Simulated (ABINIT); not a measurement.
# MnGaGe (P4/nmm) in ABINIT: reference runs

How does MnGaGe come out in PBE? The cell is run as given.

All numbers are computed with ABINIT 10.8.3 (patched build); they aren't measurements. Logs are shortened: lines on timing, memory, paths and dates and some standing lists are left out, and cuts for length are marked. The log counts tension as positive stress, the text compression.

### 1 The structure

The structure is tetragonal, space group P4/nmm (No. 129). Conventional cell: a = 3.946 Å, b = 3.946 Å, c = 5.911 Å, α = 90.00°, β = 90.00°, γ = 90.00°. Around Ge (site symmetry 4mm) lie 5 Ga at 2.50 to 2.79 Å and 4 Mn at 2.58 Å. Around Ga (site symmetry 4mm) lie 5 Ge at 2.50 to 2.79 Å and 4 Mn at 2.64 Å. Mn (site symmetry -4m2) has 4 Ge at 2.58 Å and 4 Ga at 2.64 Å and 4 Mn at 2.79 Å as nearest neighbours.

The cell is a database's computed one.

### 2 Single point, PBE, collinear spin, ferromagnetic start

Contents of run.abi:

```
pp_dirpath "./"
pseudos "Ge.GGA_PBE-JTH.xml, Ga.GGA_PBE-JTH.xml, Mn.GGA_PBE-JTH.xml"

structure "poscar:POSCAR"
natom 6

ecut 26.0
pawecutdg 48.0
pawxcdev 0

kptopt 1
ngkpt 7 7 5
nshiftk 1
shiftk 0.0 0.0 0.0

ixc 11

nband 53
occopt 3
tsmear 0.00183747

nsppol 2
spinat
     0.0000000000     0.0000000000     0.0000000000
     0.0000000000     0.0000000000     0.0000000000
     0.0000000000     0.0000000000     0.0000000000
     0.0000000000     0.0000000000     0.0000000000
     0.0000000000     0.0000000000     4.0000000000
     0.0000000000     0.0000000000     4.0000000000

nstep 100
tolvrs 1.0e-9

iomode 3
prtwf 0
prtden 0
prteig 0
prtebands 0
enunit 1
```

Contents of POSCAR:

```
MnGaGe
1.0
    3.9459570000      0.0000000000      0.0000000000
    0.0000000000      3.9459570000      0.0000000000
    0.0000000000      0.0000000000      5.9108820000
Ge Ga Mn
2 2 2
Direct
    0.5000000000      0.0000000000      0.7190530000  Ge
    0.0000000000      0.5000000000      0.2809470000  Ge
    0.5000000000      0.0000000000      0.2962270000  Ga
    0.0000000000      0.5000000000      0.7037730000  Ga
    0.5000000000      0.5000000000      0.0000000000  Mn
    0.0000000000      0.0000000000      0.0000000000  Mn
```

Potentials or basis: JTH PAW PBE v2.0.

On the command line:

```
mpirun --bind-to none -np 4 abinit run.abi > log 2>&1
```

run.abo:

```text
.Version 10.8.3 of ABINIT
 Symmetries : space group P4/n m m (#129); Bravais tP (primitive tetrag.)
================================================================================
 Values of the parameters that define the memory need of the present run
     intxc =       0    ionmov =       0      iscf =      17    lmnmax =      18
     lnmax =       6     mgfft =      54  mpssoang =       3    mqgrid =    3484
     natom =       6  nloc_mem =       2    nspden =       2   nspinor =       1
    nsppol =       2      nsym =      16    n1xccc =       1    ntypat =       3
    occopt =       3   xclevel =       2
       mpw =        3957          nfft =       69984          nkpt =          30
Pmy_natom=         2
 PAW method is used; the additional fine FFT grid is defined by:
   mgfftf=        72    nfftf =    165888
================================================================================
================================================================================

--------------------------------------------------------------------------------
------------- Echo of variables that govern the present computation ------------
--------------------------------------------------------------------------------
 -outvars: echo values of preprocessed input variables --------
            acell      1.0000000000E+00  1.0000000000E+00  1.0000000000E+00 Bohr
              amu      7.26100000E+01  6.97230000E+01  5.49380500E+01
             ecut      2.60000000E+01 Hartree
           enunit           1
              ixc          11
         kptrlatt        7    0    0      0    7    0      0    0    5
          kptrlen      5.21974462E+01
            natom           6
            nband          53
            ngfft          36      36      54
          ngfftdg          48      48      72
             nkpt          30
           nspden           2
           nsppol           2
            nstep         100
             nsym          16
           ntypat           3
           occopt           3
        pawecutdg      4.80000000E+01 Hartree
         pawxcdev           0
           prtden           0
        prtebands           0
           prteig           0
            prtwf           0
            rprim      7.4567780346E+00  0.0000000000E+00  0.0000000000E+00
                       0.0000000000E+00  7.4567780346E+00  0.0000000000E+00
                       0.0000000000E+00  0.0000000000E+00  1.1169948143E+01
          spgroup         129
           spinat      0.0000000000E+00  0.0000000000E+00  0.0000000000E+00
                       0.0000000000E+00  0.0000000000E+00  0.0000000000E+00
                       0.0000000000E+00  0.0000000000E+00  0.0000000000E+00
                       0.0000000000E+00  0.0000000000E+00  0.0000000000E+00
                       0.0000000000E+00  0.0000000000E+00  4.0000000000E+00
                       0.0000000000E+00  0.0000000000E+00  4.0000000000E+00
           tolvrs      1.00000000E-09
           tsmear      1.83747000E-03 Hartree
            typat      1  1  2  2  3  3
           useylm           1
           xangst      1.9729785000E+00  0.0000000000E+00  4.2502374347E+00
                       0.0000000000E+00  1.9729785000E+00  1.6606445653E+00
                       1.9729785000E+00  0.0000000000E+00  1.7509628422E+00
                       0.0000000000E+00  1.9729785000E+00  4.1599191578E+00
                       1.9729785000E+00  1.9729785000E+00  0.0000000000E+00
                       0.0000000000E+00  0.0000000000E+00  0.0000000000E+00
            xcart      3.7283890173E+00  0.0000000000E+00  8.0317847218E+00
                       0.0000000000E+00  3.7283890173E+00  3.1381634208E+00
                       3.7283890173E+00  0.0000000000E+00  3.3088402284E+00
                       0.0000000000E+00  3.7283890173E+00  7.8611079141E+00
                       3.7283890173E+00  3.7283890173E+00  0.0000000000E+00
                       0.0000000000E+00  0.0000000000E+00  0.0000000000E+00
             xred      5.0000000000E-01  0.0000000000E+00  7.1905300000E-01
                       0.0000000000E+00  5.0000000000E-01  2.8094700000E-01
                       5.0000000000E-01  0.0000000000E+00  2.9622700000E-01
                       0.0000000000E+00  5.0000000000E-01  7.0377300000E-01
                       5.0000000000E-01  5.0000000000E-01  0.0000000000E+00
                       0.0000000000E+00  0.0000000000E+00  0.0000000000E+00
            znucl       32.00000   31.00000   25.00000

================================================================================

 chkinp: Checking input parameters for consistency.
[... 165 lines left out ...]
    2       0.000000000000      0.000000000000      0.031323316806
    3       0.000000000000      0.000000000000      0.026084876721
    4       0.000000000000      0.000000000000     -0.026084876721
    5       0.000000000000      0.000000000000      0.000000000000
    6       0.000000000000      0.000000000000      0.000000000000

 cartesian coordinates (angstrom) at end:
    1      1.97297850000000     0.00000000000000     4.25023743474600
    2      0.00000000000000     1.97297850000000     1.66064456525400
    3      1.97297850000000     0.00000000000000     1.75096284221400
    4      0.00000000000000     1.97297850000000     4.15991915778600
    5      1.97297850000000     1.97297850000000     0.00000000000000
    6      0.00000000000000     0.00000000000000     0.00000000000000

 cartesian forces (hartree/bohr) at end:
    1      0.00000000000000     0.00000000000000     0.00280424908031
    2      0.00000000000000     0.00000000000000    -0.00280424908031
    3      0.00000000000000     0.00000000000000    -0.00233527285789
    4      0.00000000000000     0.00000000000000     0.00233527285789
    5      0.00000000000000    -0.00000000000000     0.00000000000000
    6     -0.00000000000000     0.00000000000000     0.00000000000000
 frms,max,avg= 1.2164298E-03 2.8042491E-03   0.000E+00  0.000E+00  0.000E+00 h/b

 cartesian forces (eV/Angstrom) at end:
    1      0.00000000000000     0.00000000000000     0.14420028552574
    2      0.00000000000000     0.00000000000000    -0.14420028552574
    3      0.00000000000000     0.00000000000000    -0.12008455855540
    4      0.00000000000000     0.00000000000000     0.12008455855540
    5      0.00000000000000    -0.00000000000000     0.00000000000000
    6     -0.00000000000000     0.00000000000000     0.00000000000000
 frms,max,avg= 6.2551333E-02 1.4420029E-01   0.000E+00  0.000E+00  0.000E+00 e/A
 length scales=  1.000000000000  1.000000000000  1.000000000000 bohr
              =  0.529177210544  0.529177210544  0.529177210544 angstroms
 Fermi (or HOMO) energy (eV) =   8.89963   Average Vxc (eV)= -11.08408
 Eigenvalues (   eV  ) for nkpt=  30  k points, SPIN UP:
 kpt#   1, nband= 53, wtk=  0.00408, kpt=  0.0000  0.0000  0.0000 (reduced coord)
 -71.48618  -71.46292  -40.30778  -40.30778  -40.21814  -40.19786  -40.19786  -40.19197
 -15.84663  -15.84142  -15.83914  -15.83476  -15.80332  -15.80332  -15.79655  -15.79655
 -15.79416  -15.78931   -6.27361   -6.25359   -6.22821   -6.22200   -6.20176   -6.19910
  -6.19910   -6.17645   -6.17300   -6.17300   -3.55716   -0.37831    2.28523    3.08321
   5.12046    5.12046    5.97422    6.08376    6.08376    6.23854    6.93489    7.19307
   7.32722    7.32722    7.77493    8.18616    9.01335   11.33956   11.33956   12.40044
  12.50262   13.59594   13.59594   13.75445   13.96992
 prteigrs : prtvol=0 or 1, do not print more k-points.

 Eigenvalues (   eV  ) for nkpt=  30  k points, SPIN DOWN:
 kpt#   1, nband= 53, wtk=  0.00408, kpt=  0.0000  0.0000  0.0000 (reduced coord)
 -69.11134  -69.08595  -37.99482  -37.99482  -37.89000  -37.87193  -37.87193  -37.86029
 -15.85658  -15.85645  -15.85219  -15.85117  -15.81453  -15.81453  -15.81044  -15.80777
 -15.80777  -15.80555   -6.28990   -6.25325   -6.23533   -6.22844   -6.21521   -6.20357
  -6.20357   -6.19126   -6.17699   -6.17699   -3.55990   -0.42488    2.47651    3.68894
   6.08138    6.08138    6.18661    6.18661    6.78717    7.09737    8.09176    8.39872
   8.59930    9.44833    9.44833   10.52324   10.55999   12.33895   12.33895   13.20000
  13.33439   13.81638   13.81638   13.99011   14.49685
 prteigrs : prtvol=0 or 1, do not print more k-points.

--- !EnergyTerms
iteration_state     : {dtset: 1, }
comment             : Components of total free energy in Hartree
kinetic             :  4.86083514977166E+01
hartree             :  1.28735075408365E+02
xc                  : -1.54475032102927E+01
Ewald energy        : -3.48311227615727E+02
psp_core            :  1.99413587121909E+01
local_psp           : -3.70843208238274E+02
PAW spherical_terms : -2.16599615397754E+01
internal            : -5.58977114985797E+02
'-kT*entropy'       : -9.33251351538021E-04
total_energy        : -5.58978048237148E+02
total_energy_eV     : -1.52105675736056E+04
...

--- !EnergyTermsDC
iteration_state     : {dtset: 1, }
comment             : '"Double-counting" decomposition of free energy'
band_energy         : -3.88327263572205E+01
Ewald energy        : -3.48311227615727E+02
psp_core            :  1.99413587121909E+01
xc_dc               : -1.24374083560810E+02
PAW spherical_terms : -6.74004305282563E+01
internal            : -5.58977109349823E+02
'-kT*entropy'       : -9.33251351538021E-04
total_energy_dc     : -5.58978042601175E+02
total_energy_dc_eV  : -1.52105674202430E+04
...

--- !EnergyTermsWithPAWCore
iteration_state     : {dtset: 1, }
comment             : 'Components of total free energy, including PAW core contributions'
Total energy        : -1.04033867084052E+04
Total energy DC     : -1.04033867027692E+04
Total energy (eV)   : -2.83090573988719E+05
Total energy DC (eV): -2.83090573835356E+05
...

 Cartesian components of stress tensor (hartree/bohr^3)
  sigma(1 1)=  1.50383828E-05  sigma(3 2)=  0.00000000E+00
  sigma(2 2)=  1.50383828E-05  sigma(3 1)=  0.00000000E+00
  sigma(3 3)=  1.71421483E-05  sigma(2 1)=  0.00000000E+00

-Cartesian components of stress tensor (GPa)         [Pressure= -4.6308E-01 GPa]
- sigma(1 1)=  4.42444498E-01  sigma(3 2)=  0.00000000E+00
- sigma(2 2)=  4.42444498E-01  sigma(3 1)=  0.00000000E+00
- sigma(3 3)=  5.04339417E-01  sigma(2 1)=  0.00000000E+00

== END DATASET(S) ==============================================================
================================================================================

 -outvars: echo values of variables after computation  --------
            acell      1.0000000000E+00  1.0000000000E+00  1.0000000000E+00 Bohr
           etotal     -5.5897804260E+02
            fcart      7.0527413811E-32  2.6447780179E-32  2.8042490803E-03
                       7.0527413811E-32  2.6447780179E-32 -2.8042490803E-03
                       7.0527413811E-32  2.6447780179E-32 -2.3352728579E-03
                       7.0527413811E-32  2.6447780179E-32  2.3352728579E-03
                       7.0527413811E-32 -1.3223890090E-31  7.2280144832E-20
                      -3.5263706906E-31  2.6447780179E-32  7.2280144832E-20
            rprim      7.4567780346E+00  0.0000000000E+00  0.0000000000E+00
                       0.0000000000E+00  7.4567780346E+00  0.0000000000E+00
                       0.0000000000E+00  0.0000000000E+00  1.1169948143E+01
           strten      1.5038382813E-05  1.5038382813E-05  1.7142148349E-05
                       0.0000000000E+00  0.0000000000E+00  0.0000000000E+00
           xangst      1.9729785000E+00  0.0000000000E+00  4.2502374347E+00
                       0.0000000000E+00  1.9729785000E+00  1.6606445653E+00
                       1.9729785000E+00  0.0000000000E+00  1.7509628422E+00
                       0.0000000000E+00  1.9729785000E+00  4.1599191578E+00
                       1.9729785000E+00  1.9729785000E+00  0.0000000000E+00
                       0.0000000000E+00  0.0000000000E+00  0.0000000000E+00
             xred      5.0000000000E-01  0.0000000000E+00  7.1905300000E-01
                       0.0000000000E+00  5.0000000000E-01  2.8094700000E-01
                       5.0000000000E-01  0.0000000000E+00  2.9622700000E-01
                       0.0000000000E+00  5.0000000000E-01  7.0377300000E-01
                       5.0000000000E-01  5.0000000000E-01  0.0000000000E+00
                       0.0000000000E+00  0.0000000000E+00  0.0000000000E+00
 Calculation completed.
```

It took 4.5 min on 4 MPI ranks of Arm Neoverse V2, shared host; peak memory 0.96 GiB.

What came out:

- Free energy: -15210.5674 eV
- Pressure: -0.5 GPa
- Largest force: 0.144 eV/Å
- Band gap on the k mesh: none (metal or under the smearing width)
- Net moment: 4.20 μB per cell
- Site moments: Ge -0.07; Ga -0.03; Mn +2.14 μB
- Valence electrons inside the program's atomic spheres: Ge 12.37; Ga 11.06; Mn 13.25

Forces in eV/Å, atoms in the order of the input:
```
Ge   0.000  0.000  0.144
Ge   0.000  0.000 -0.144
Ga   0.000  0.000 -0.120
Ga   0.000  0.000  0.120
Mn   0.000  0.000  0.000
Mn   0.000  0.000  0.000
```

Levels at points of the mesh, in eV from the Fermi level:
Spin up:
| k point | band 42 | band 43 | band 44 | band 45 | band 46 | band 47 |
| --- | --- | --- | --- | --- | --- | --- |
| (0.00, 0.00, 0.00) | -1.57 | -1.12 | -0.71 | 0.11 | 2.44 | 2.44 |
Spin down:
| k point | band 36 | band 37 | band 38 | band 39 | band 40 | band 41 | band 42 | band 43 | band 44 | band 45 |
| --- | --- | --- | --- | --- | --- | --- | --- | --- | --- | --- |
| (0.00, 0.00, 0.00) | -2.71 | -2.11 | -1.80 | -0.81 | -0.50 | -0.30 | 0.55 | 0.55 | 1.62 | 1.66 |
